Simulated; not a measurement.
# GaN: single point

The task, for GaN: 2 runs in a chain (single point).

Method: DFT PBE, scalar-relativistic, plane waves, PAW, and further levels as typed in the inputs.

**What was measured.**

Reference works give room-temperature lattice constants of a = 3.189 Å and c = 5.185 Å [3] and a density of 6.1 g/cm³ [7]. Electron microscopy and diffraction on an epitaxial film on AlN-buffered sapphire gave spacings of 2.59 Å for (0002) and 2.76 Å for (10-10) [14], which match these constants to the precision quoted. The compiled linear expansion coefficients, probably means over a range above room temperature, are 3.17 × 10⁻⁶ /K along c and 5.59 × 10⁻⁶ /K along a [10]; the latter is high against the usual value of roughly 4 × 10⁻⁶ /K. A compiled Poisson's ratio of 0.378 for <0001>, from X-ray measurements of the relative changes of a and c [11], is unusual: the commonly accepted elastic constants give about 0.2 for uniaxial stress along c, and a strain ratio of about 0.5 for biaxial stress in the basal plane. Compiled Raman frequencies at room temperature are 145 (E2 low), 533 (A1 TO), 560 (E1 TO), 567 (E2 high) and 735 cm⁻¹ (A1 LO) [4]; an LO phonon energy of 91.2 meV [10] corresponds to the last of these. The molar specific heat is listed as 38 J/(mol K) at room temperature [5]. Calorimetry on solution-grown single crystals, n-type through oxygen donors, gave a Debye temperature of 863 ± 3 K from a fit between 300 and 1400 K, taken as independent of temperature and with a linear term for thermal expansion [6]. The compiled static dielectric constant is 9.5 perpendicular and 10.4 parallel to c [1], and the high-frequency constant is 5.35 [9].

The compiled band gap is 3.4 eV at 300 K and 3.5 eV at 0 K, and rises with pressure by 4.2 × 10⁻⁶ eV/bar [2]. Even the 0 K gap is lowered by zero-point motion, so a static-lattice gap should be larger. The A, B and C exciton transitions are listed at 3.4751 ± 0.0005, 3.4815 ± 0.001 and 3.493 ± 0.005 eV [4]. The corresponding exciton energies of 20 and 18.5 meV (A and B, photoreflectance) and 22.4 meV (C, photoluminescence) [4] are evidently binding energies; that of A is below the roughly 25 meV now usually accepted. Cyclotron resonance at 6 K gave an electron polaron mass of 0.22 m0 [4], which exceeds the bare band mass. An acoustic deformation potential of 8.54 eV for conduction electrons was deduced, without screening, from low-temperature mobilities of a two-dimensional electron gas [15]. In photoemission from a thick film on c-plane sapphire, Ga 3d and N 1s lie 17.67 and 394.96 eV below the valence-band maximum [8]. An A-plane film on R-plane sapphire, with the band edge extrapolated linearly to 2.06 ± 0.03 eV and Ga 3d at 19.70 eV [13], gives a Ga 3d separation in close agreement. For an unintentionally doped n-type epilayer on sapphire, a photoluminescence activation energy of 0.51 eV was interpreted as the capture barrier for DX-centre formation, with oxygen proposed as the donor [12]. That assignment is doubtful, since oxygen in GaN is known as a shallow donor at ambient pressure.

Sources

[1] a printed reference work, on semiconductor material properties and physical constants tables
[2] a printed reference work, on semiconductor band gaps and basic material parameters
[3] a printed reference work, on crystal structure and properties of common semiconductors
[4] a printed reference work, on lattice and electronic properties of gallium compounds
[5] a printed reference work, on thermal properties of wide bandgap nitride semiconductors
[6] "Heat capacity of $\alpha$-GaN: Isotope Effects" (2005, arXiv:cond-mat/0503522)
[7] a printed reference work, on crystal structures of III-V compound semiconductors
[8] "Valence band offset of β-Ga2O3/wurtzite GaN heterostructure measured by X-ray photoelectron spectroscopy" (2012, doi:10.1186/1556-276X-7-562)
[9] a printed reference work, on basic parameters of gallium nitride semiconductor
[10] a printed reference work, on material properties of III-nitride semiconductors and SiC
[11] a printed reference work, on physical properties of gallium and aluminum nitride
[12] "Metastability from Photoluminescence of n-type GaN" (2004, arXiv:cond-mat/0411224)
[13] "Band offsets of non-polar A-plane GaN/AlN and AlN/GaN heterostructures measured by X-ray photoemission spectroscopy" (2014, doi:10.1186/1556-276X-9-470)
[14] "Study of Edge and Screw Dislocation Density in GaN/Al2O3 Heterostructure" (2019, doi:10.3390/ma12244205)
[15] a printed reference work, on electron transport and Hall analysis of GaN

Compared below:

From “Studying electronic properties in GaN without electrical contacts using γ-γ vs e−-γ Perturbed Angular Correlations”, 2019, pmc:6823545, for a bulk crystal of GaN: band gap 3.503 ± 0.005 eV (direct).

The runs below are set against these values where they give the same quantity.

## Step 1: The structure to begin with

It takes space group P6_3mc (No. 186, hexagonal). Conventional cell: a = 3.190 Å, b = 3.190 Å, c = 5.190 Å, α = 90.00°, β = 90.00°, γ = 120.00°. Ga (site symmetry 3m) has 4 N at 1.95 to 1.96 Å as nearest neighbours. N (site symmetry 3m) has 4 Ga at 1.95 to 1.96 Å as nearest neighbours.

Structure file:

```xyz
4
Lattice="3.1900 0.0000 0.0000 -1.5950 2.7626 0.0000 0.0000 0.0000 5.1900" Properties=species:S:1:pos:R:3 pbc="T T T"
Ga    0.0000    1.8417    0.0000
Ga    1.5950    0.9209    2.5950
N     0.0000    1.8417    1.9566
N     1.5950    0.9209    4.5516
```

## Step 2: Single point: GaN, no spin

Contents of input.yaml:

```yaml
crystal:
  lattice:
    - [3.19, 0.0, 0.0]
    - [-1.595, 2.7626210381, 0.0]
    - [0.0, 0.0, 5.19]
  atoms:
    - { symbol: Ga, position: [0.3333333333, 0.6666666667, 0.0] }
    - { symbol: Ga, position: [0.6666666667, 0.3333333333, 0.5] }
    - { symbol: "N", position: [0.3333333333, 0.6666666667, 0.377] }
    - { symbol: "N", position: [0.6666666667, 0.3333333333, 0.877] }
scf:
  occupations: { method: fixed }
  n_extra_bands: 6
output:
  write_density: true
  write_potential: true
  elf: true
  volumetric_format: npy
kpoints:
  mp_grid: { grid: [4, 4, 3] }
hamiltonian:
  xc: pbe
```

On the command line:

```sh
dft run input.yaml --threads 8 --pin off --max-ram 23552MiB --backend cpu --events-out ev --progress --plain --runs-dir out
```

Standard output:

```text
Warning: RAYON_NUM_THREADS=8 ignored (pool sized by the plan → 8); use --threads N
scf.n_extra_bands = 6 over 18 filled bands (N_el = 36.0): the run solves 24 bands
Engine: dft, x86_64-unknown-linux-gnu
Pseudopotentials: kind: paw
Pseudopotential: Ga, paw, valence charge 13, recommended cutoff 420 eV (normal), Ga.paw
Pseudopotential: N, paw, valence charge 5, recommended cutoff 420 eV (normal), N.paw
Functional definition: PBE
  parameter kappa = 0.804
  parameter beta = 0.06672455060314922
  exchange = pbe_x(kappa = kappa, mu = beta*pi^2/3)
  correlation = pbe_c(beta = beta)
Crystal: 4 atoms, lattice volume = 45.738 Å³
Basis set: ecut = 420 eV, 917 PW (Γ)
Bands: 24, of which v1, the nominal top of the filled ones, is band 18 counted from 1 (17 counted from 0)
Symmetry: 12 space group operations
Space group: P63mc (ITA 186), of the structure as read, at distance tolerance 3.6e-5 Å
k-points: 8 of 48 (time reversal used)
Non-local potential: Ga, projectors of the file, l = 0: 2, l = 1: 2, l = 2: 3, l = 3: 1
Non-local potential: N, projectors of the file, l = 0: 2, l = 1: 2, l = 2: 1
PAW form: soft (Blöchl's): semilocal exchange-correlation on the pseudo side does not see the compensation charge
PAW one-centre angular grid: Ga, 590 points (default); XC on 64 Gauss nodes
PAW one-centre angular grid: N, 110 points (default); XC on 64 Gauss nodes
Initial density: superposition of atomic densities (neutral atoms: chi_scale 0, normalization atom), corrected by the library's trained network
Initial wavefunctions: pseudopotential atomic-orbital guess
Functional: x = pbe(κ = 0.804, μ = 0.2195149727645171), c = pbe(β = 0.06672455060314922)
SCF iter   1: F=—  HF=-8335.749911 eV  |F-HF|=—  |Δ(HF+E_count)|=         —  Δρ=1.55e-3  dr2=7.56e-4  ethr=1.77e-3  ⟨swp⟩=4.2  Hψ=672  notcnv=0  defer=26
preconditioner: auto → Resta (q_TF=auto, 2.622 Å⁻¹)  ε∞=4.5  [insulator: Δε(μ)=1.894 eV  Ē_g=17.684 eV  n_scr=22 (ndim 8)  ℏωp=32.9 eV  f_vac=0.010  ε∞_Penn≈4.5]
SCF iter   2: F=—  HF=-8335.750453 eV  |F-HF|=—  |Δ(HF+E_count)|=   5.42e-4  Δρ=7.25e-4  dr2=1.06e-4  ethr=2.10e-6  ⟨swp⟩=2.0  Hψ=416  notcnv=0  defer=32
SCF iter   3: F=—  HF=-8335.750582 eV  |F-HF|=—  |Δ(HF+E_count)|=   1.30e-4  Δρ=3.17e-4  dr2=2.84e-5  ethr=2.96e-7  ⟨swp⟩=2.0  Hψ=210  notcnv=0  defer=24
SCF iter   4: F=—  HF=-8335.750616 eV  |F-HF|=—  |Δ(HF+E_count)|=   3.32e-5  Δρ=5.10e-5  dr2=1.19e-6  ethr=7.89e-8  ⟨swp⟩=2.0  Hψ=278  notcnv=0  defer=19
iter 5 did not close the SCF: its close was put off for the readings that it lacked (scf_convergence_deferred on its scf_iter line)
SCF iter   5: F=-8335.750617 eV  HF=-8335.750617 eV  |F-HF|=5.41e-8  |Δ(HF+E_count)|=   1.64e-6  Δρ=1.06e-5  dr2=5.47e-8  ethr=3.30e-9  ⟨swp⟩=2.5  Hψ=318  notcnv=0  defer=22
SCF iter   6: F=-8335.750617 eV  HF=-8335.750617 eV  |F-HF|=4.62e-8  |Δ(HF+E_count)|=   8.89e-8  Δρ=6.78e-6  dr2=1.22e-8  ethr=1.52e-10  ⟨swp⟩=5.9  Hψ=815  notcnv=0
SCF 1 converged in 6 iterations: F = -8335.750617 eV  dr2 = 1.22e-8
SCF converged after 6 iterations
Free energy (F): -8335.750617 eV
Harris-Foulkes:  -8335.750617 eV  (|F-HF|=4.62e-8)
Internal energy: -8335.750617 eV  (E = F + TS)
E sigma→0 (E₀):  -8335.750617 eV
Fermi energy:    9.703179 eV
--- Per-component energies (eV) ---
  E_band       = -10.277021
  E_kinetic    = 494.776489
  E_local      = -3906.688735  (includes V_loc(G=0)·N_el)
  E_nonlocal   = 948.914438
  E_hartree    = 1798.167969
  E_xc         = -257.591312
  E_vxc        = -268.287765  (∫ρ·V_xc dr)
  E_paw        = -4241.075015  (= ΣΔE_a)
  E_vpaw       = -875.334673  (= ΣTr[D̂ρ^β])
  E_aug_tail   = 0.000126  (compensation charges beyond the density's cutoff)
  E_ewald      = -3172.254578
  E_smearing   = -0.000000  (= −TS)
  E_closure    = -0.000000  (closes the sum)
  Σ components = -8335.750617   (vs F -8335.750617, Δ=0.00e0)
--- Band table (eV; the first three rows and the last of 8) ---
  k-point 0: bands = ["-6.2695", "-5.3801", "-3.8055", "-3.7901", "-3.7901", "-3.7295", "-3.7295", "-3.5417", "-3.5417", "-3.4447", "-3.4447", "-2.1804", "2.6560", "8.6673", "8.6673", "9.6693", "9.7032", "9.7032", "11.5931", "13.9205", "18.8917", "19.5660", "19.5660", "20.4198"]
  k-point 1: bands = ["-5.9773", "-5.5136", "-3.7826", "-3.7826", "-3.7520", "-3.7520", "-3.6866", "-3.5104", "-3.5104", "-3.4622", "-3.4622", "-3.0035", "4.3621", "7.4190", "8.9171", "8.9171", "9.4346", "9.4346", "13.2765", "14.0689", "18.2926", "18.7179", "19.7455", "19.7455"]
  k-point 2: bands = ["-5.7774", "-5.2750", "-3.7510", "-3.7320", "-3.6674", "-3.6287", "-3.5800", "-3.5558", "-3.5258", "-3.4475", "-3.4341", "-1.8040", "3.4611", "5.7075", "6.8264", "7.7188", "8.9983", "9.2065", "13.9699", "15.6049", "17.0698", "18.2124", "19.8404", "20.3995"]
  k-point 7: bands = ["-5.2963", "-5.2242", "-3.7163", "-3.6913", "-3.6501", "-3.6106", "-3.5564", "-3.5411", "-3.4792", "-3.4623", "-2.3065", "-1.8078", "3.6266", "4.1091", "5.8642", "6.8534", "7.2230", "8.3661", "15.5454", "15.7654", "17.5786", "17.8190", "18.4357", "19.0181"]
```

Run time: 0.32 s. Hardware: 8 threads of Intel Xeon Platinum 8375C at 2.90GHz (Ice Lake), shared host; peak memory 0.39 GiB.

Density in a lattice plane of the grid's cell (edges 3.19 and 5.19 Å, at 0.333 of the third edge), which holds Ga and N.

Values in e/Å³, 12 rows by 8 columns:
```
 0.42  0.29  0.31  0.56  1.82  3.45  3.17  1.20
 0.31  0.16  0.18  0.46  1.69  3.37  3.04  1.08
 0.17  0.08  0.10  0.24  0.71  1.43  1.22  0.50
 0.13  0.07  0.08  0.17  0.42  0.73  0.65  0.32
 0.20  0.13  0.14  0.28  1.17  6.64  4.19  0.65
 0.35  0.29  0.31  0.49  3.49 40.11 22.39  1.30
 0.42  0.46  0.46  0.46  1.19  6.67  4.19  0.71
 0.31  0.41  0.39  0.30  0.32  0.46  0.42  0.28
 0.17  0.23  0.22  0.16  0.12  0.11  0.11  0.12
 0.13  0.16  0.16  0.12  0.09  0.09  0.09  0.09
 0.20  0.26  0.25  0.20  0.22  0.27  0.25  0.20
 0.35  0.39  0.39  0.39  0.73  1.25  1.10  0.57
```
Columns run along the first of these edges and rows up along the second, over one cell in 8 and 12 even steps from the bottom left corner. Atoms in the plane (fractional): Ga at (0.67, 0.50), N at (0.67, 0.88).

ELF in the same plane.

Values, 12 rows by 8 columns:
```
0.44 0.18 0.22 0.62 0.81 0.33 0.53 0.82
0.49 0.15 0.21 0.64 0.78 0.37 0.54 0.79
0.30 0.07 0.11 0.44 0.74 0.82 0.81 0.66
0.14 0.05 0.07 0.19 0.30 0.33 0.33 0.27
0.17 0.19 0.19 0.19 0.17 0.05 0.08 0.21
0.27 0.49 0.46 0.25 0.11 0.14 0.00 0.15
0.44 0.65 0.62 0.33 0.17 0.06 0.08 0.21
0.49 0.61 0.59 0.40 0.20 0.21 0.20 0.21
0.30 0.43 0.40 0.24 0.12 0.09 0.09 0.14
0.14 0.20 0.19 0.12 0.07 0.06 0.06 0.08
0.17 0.19 0.18 0.20 0.35 0.44 0.42 0.29
0.27 0.20 0.21 0.41 0.76 0.77 0.78 0.70
```
Columns run along the first of these edges and rows up along the second, over one cell in 8 and 12 even steps from the bottom left corner. Atoms in the plane (fractional): Ga at (0.67, 0.50), N at (0.67, 0.88).

Both are smooth fields of the valence electrons: close to the nuclei they are not physical.

Maxima of ELF outside the ion cores: 0.85 in the shell around N, 0.6 Å from N.

## Step 3: Single point: HSE06

input.yaml, as its differences from that of step 2:

```diff
@@ -13,7 +13,3 @@
   n_extra_bands: 6
-output:
-  write_density: true
-  write_potential: true
-  elf: true
-  volumetric_format: npy
+output: {}
 kpoints:
@@ -21,2 +17,2 @@
 hamiltonian:
-  xc: pbe
+  xc: hse06
```

On the command line:

```sh
dft run input.yaml --threads 8 --pin off --max-ram 23552MiB --backend cpu --events-out ev --progress --plain --runs-dir out
```

Standard output (excerpt; [...] marks lines left out):

```text
Warning: RAYON_NUM_THREADS=8 ignored (pool sized by the plan → 8); use --threads N
scf.n_extra_bands = 6 over 18 filled bands (N_el = 36.0): the run solves 24 bands
[...]
Pseudopotentials: kind: paw
Pseudopotential: Ga, paw, valence charge 13, recommended cutoff 420 eV (normal), Ga.paw
Pseudopotential: N, paw, valence charge 5, recommended cutoff 420 eV (normal), N.paw
Functional definition: HSE06
[...]
davidson cushion auto → on  (no smearing: the cushion is to keep the highest requested band from converging to the state above it; pin scf.eigensolver.cushion to override)
Crystal: 4 atoms, lattice volume = 45.738 Å³
Basis set: ecut = 420 eV, 917 PW (Γ)
Bands: 24, of which v1, the nominal top of the filled ones, is band 18 counted from 1 (17 counted from 0)
Symmetry: 12 space group operations
Space group: P63mc (ITA 186), of the structure as read, at distance tolerance 3.6e-5 Å
[...]
hybrid outer 2: dexx = +1.800e-6 eV, tail = 4.98e-8 eV, Δε = 6.52e-3 eV (about 1.84e-4 eV left of the loop's levels)
hybrid SCF converged: 2 outer / 10 inner (+2 warm-up), last move |dexx| = 1.80e-6 eV, tail = 4.98e-8 eV
Stability not checked: this state was not tested for a lower state beside it, because the functional holds exact exchange (a hybrid, or Hartree-Fock), whose exchange loop this test does not read (fock_operator; see scf.lower_state_search)
Free energy (F): -8336.765708 eV
Frozen-core exchange: fock
[...]
E sigma→0 (E₀):  -8336.765708 eV
Fermi energy:    8.854112 eV
[...]
--- Band table (eV; the first three rows and the last of 8) ---
  k-point 0: bands = ["-8.6037", "-8.0630", "-6.8379", "-6.8218", "-6.8218", "-6.7627", "-6.7627", "-6.5728", "-6.5728", "-6.4853", "-6.4853", "-4.7617", "1.3216", "7.7360", "7.7360", "8.8443", "8.8541", "8.8541", "12.0356"]
[...]
  guard bands above this table: 5 of the run's 24 bands. The solve was not asked for them (output.publish_guard_bands: true or output.eigenvalues: true publishes all)
```

Wall time 2.4 s (8 threads of Intel Xeon Platinum 8375C at 2.90GHz (Ice Lake), shared host); peak memory 0.71 GiB.

## Step 4: The runs side by side

```
step  level  volume (Å³/atom)  pressure (GPa)  energy (eV)  gap on the mesh (eV)    time
   2    PBE             11.43             n/a    -8335.751                  1.89  0.32 s
   3  HSE06             11.43             n/a    -8336.766                  3.18   2.4 s
```

Totals of different systems or levels have different zeros; only balanced differences at one level mean anything.

In words: Measured gap of GaN: 3.503 eV (direct; quoted in “Studying electronic properties in GaN without electrical contacts using γ-γ vs e−-γ Perturbed Angular Correlations”, 2019, pmc:6823545). This calculation gives 3.18 eV (-0.32 eV). It is a Kohn-Sham gap, without temperature or zero-point motion.
